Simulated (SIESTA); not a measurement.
The system is GaP.

```xyz
4
Lattice="3.8417 0.0000 0.0000 -1.9209 3.3270 0.0000 0.0000 0.0000 6.3329" Properties=species:S:1:pos:R:3 pbc="T T T"
Ga    0.0000    2.2180    0.0003
Ga    1.9209    1.1090    3.1668
P     0.0000    2.2180    2.3682
P     1.9209    1.1090    5.5346
```

Measurements of this composition are mostly on another form, of space group No. 216.

Base run:

```yaml
Program: SIESTA 5.4.2
Functional: LDA
Potentials_or_basis: PseudoDojo 0.4 standard (LDA files)
Basis: DZP (energy shift 0.003 Ry; two zetas on semicore shells)
Grid_cutoff: 800 Ry
Energy_shift: 0.003 Ry
k_mesh: 8 × 8 × 4
Occupations: fermi-dirac, width 0.05 eV
Spin: no spin polarisation
```

Its results: band gap on the k mesh 1.20 eV, direct; pressure -2.2 GPa.

**Question.** The run is repeated on the same cell with these changes: functional from LDA to PBEsol; potentials or basis from PseudoDojo 0.4 standard (LDA files) to PseudoDojo 0.4 standard (PBEsol files). What comes out?

**Answer.** Band gap on the k mesh 1.28 eV, direct; pressure 0.1 GPa.

Caveats: the basis of atomic orbitals isn't converged, which shifts pressures, moduli and gaps.

Wall time of the runs with 4 atoms in the input: LDA band structure, 2.3 min; PBEsol band structure, 2.4 min. They ran on one thread of Arm Neoverse V1. Launch command: `siesta < GaP.fdf > GaP.out 2>&1`. Each time covers all that its run computed. The hosts were shared, so the times are rough.
